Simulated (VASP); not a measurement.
Runs of VASP 6.6.1 on TiS. It takes space group P-6m2 (No. 187, hexagonal). Conventional cell: a = 3.267 Å, b = 3.267 Å, c = 3.217 Å, α = 90.00°, β = 90.00°, γ = 120.00°. Around Ti (site symmetry -6m2) lie 6 S at 2.48 Å. S (site symmetry -6m2) is surrounded by 6 Ti at 2.48 Å. The cell comes from a database or a generator and needn't be the stable form of this composition.

```tsv
task	level	potentials or basis	spin	U	fixed moment (μB)	cell	cutoff (eV)	smearing	target pressure	LDAUTYPE	hund's J	other keys	gap on the mesh (eV)	pressure (GPa)
single point	LDA	VASP PAW LDA potentials, release 64 (Ti_sv, S)	off	-	-	as given	520	gaussian 0.1 eV	-	-	-	-	none	-9.0
relaxation of cell and atoms	RPBE+U	VASP PAW PBE potentials, release 64 (Ti_sv, S)	off	Ti d U = 1 eV	-	relaxed to 2 GPa	600	gaussian 0.01 eV	2 GPa	-	-	PSTRESS = 20; EDIFFG = 0.001	none	2.0
electrostatic potential	r2SCAN+U	VASP PAW PBE potentials, release 64 (Ti_sv, S_h)	off	Ti d U = 3.5 eV	-	volume scaled by 0.92	900	gaussian 0.05 eV	-	-	-	-	none	(a)
single point	RPBE+D3+U	VASP PAW PBE potentials, release 64 (Ti_sv, S)	collinear, random start	Ti d U = 4.5 eV, J = 0.5 eV	0	as given	520	fermi-dirac 0.02 eV	-	2	0.5	-	-	4.4
density of states	SCAN+D3+U	VASP PAW PBE potentials, release 64 (Ti_sv, S)	off	Ti d U = 5.3 eV, J = 1.0 eV	-	atoms moved at random, drawn with an rms of 0.02 Å	520	tetrahedron	-	2	1	ADDGRID = yes; LASPH = no	none	5.6
```

Alike in all rows: k mesh 9 × 9 × 8.

Q: Fill in the values left out.

A: (a) 22.9.

Caveats: the PAW data sets were made with another functional, which shifts forces and pressure a little (some runs); U without spin polarisation on a metal has little footing (some runs); the cell is relaxed towards a set pressure, so the enthalpy falls and the energy may rise (some runs); the total moment is fixed, so each spin has its own Fermi level (some runs); pairwise dispersion overbinds metals, which lowers pressure and volume (some runs); tetrahedron occupations give inexact forces and stress in metals (some runs).

A gap of «none» marks a metal or a gap under the smearing width.

Runs at the PBE level aren't shown here.

Timing: 5 timed runs behind this (inputs of 2 atoms) took 13 s to 7.8 min of wall time each (median 70 s), on one MPI rank of Intel Xeon Platinum 8259CL (Skylake/Cascade Lake). Of these: LDA single point, 13 s; RPBE+D3+U single point, 59 s; RPBE+U cell relaxation, 70 s. Launch command: `mpirun -np 1 vasp_std > vasp.out`. Each time covers all that its run computed. The hosts were shared with other jobs.
